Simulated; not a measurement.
**Turning moments in BeCo (Pm-3m)**

The geometry is a structure as deposited in COD, repeated to hold the magnetic orders, held fixed and not relaxed.

Functional, mesh and filling: PBE, 11×11×11 k mesh, Fermi–Dirac smearing of 0.05 eV. PAW means the program on its default frozen-core files; LAPW is all-electron LAPW. Site moments are integrated in spheres about the atoms, whose radii differ between the methods.

The reference run was typed so:

```yaml
crystal:
  lattice:
    - [2.606, 2.606, 0.0]
    - [2.606, 0.0, 2.606]
    - [2.606, 0.0, -2.606]
  atoms:
    - { symbol: Be, position: [0.0, 0.0, 0.0] }
    - { symbol: Be, position: [0.0, 0.5, 0.5] }
    - { symbol: Co, position: [0.5, 0.25, 0.75], spin: 0.4, spin_axis: [0.0, 0.0, 1.0] }
    - { symbol: Co, position: [0.5, 0.75, 0.25], spin: 0.4, spin_axis: [0.0, 0.0, 1.0] }
magnetization:
  noncollinear: true
kpoints:
  mp_grid: { grid: [11, 11, 11] }
scf:
  occupations: { method: fermi_dirac, width: 0.05 }
  lower_state_search: "off"
hamiltonian:
  xc: pbe
  pseudopotentials: { kind: paw }
output:
  eigenvalues: false
```

Command: `dft run input.yaml --threads 2 --pin off --max-ram 6144MiB --backend cpu --events-out ev --progress --plain --runs-dir out`

The input for «Co4 tilted by 45° from z and held» by LAPW differs from it in these lines, output keys apart:

```diff
-    - { symbol: Co, position: [0.5, 0.75, 0.25], spin: 0.4, spin_axis: [0.0, 0.0, 1.0] }
+    - { symbol: Co, position: [0.5, 0.75, 0.25], spin: 0.4, spin_axis: [0.70710678, 0.0, 0.70710678] }
+  spin_locking: { lock_directions: true }
+  max_iter: 150
-  pseudopotentials: { kind: paw }
+  pseudopotentials: { kind: all_electron, lapw: { basis_error: 0.0005 } }
```

The runs use spinors without spin–orbit coupling. In the held states a penalty keeps the direction of every atom that starts with a moment, the untilted ones along z, with sizes free, and the energy is taken at the target. Energies count from the run that starts parallel.

```json
{"state": "parallel moments on spinors", "ΔF PAW (meV/atom)": "0.0", "ΔF LAPW (meV/atom)": "0.0", "largest moment, PAW (μB)": "0.39", "size of M, PAW (μB/cell)": "?", "directions kept": "yes"}
{"state": "Co4 tilted by 45° from z and held", "ΔF PAW (meV/atom)": "+1.8", "ΔF LAPW (meV/atom)": "+1.7", "largest moment, PAW (μB)": "0.37", "size of M, PAW (μB/cell)": "?", "directions kept": "yes"}
{"state": "start Co3↑ Co4↓ on spinors", "ΔF PAW (meV/atom)": "+4.2", "ΔF LAPW (meV/atom)": "+4.2", "largest moment, PAW (μB)": "0.00", "size of M, PAW (μB/cell)": "0.00", "directions kept": "no"}
```

**Question.** What belongs in the row "parallel moments on spinors", column "size of M, PAW (μB/cell)"?

**Answer.** 0.72.

**Question.** Fill in "size of M, PAW (μB/cell)" for the row "Co4 tilted by 45° from z and held".

**Answer.** 0.65.

For the state «start Co3↑ Co4↓ on spinors», by PAW: The moments died out: the run ends unmagnetised.

The runs typed with the search for lower states off end where their start leads. These are results for the start and cell typed. The real compound can order otherwise, in a larger cell, or not at all, since semilocal functionals at zero temperature often overstate magnetism. Left out because they lost a held moment or its direction: PAW, Co4 tilted by 90° from z and held; PAW, Co4 tilted by 135° from z and held.

Time and hardware: 6 timed runs behind this (inputs of 4 atoms) needed 17 s to 4.1 min of wall time each (median 97 s), on 2 threads of Arm Neoverse V1. The hosts were shared, so the times are rough. The program was a development build.
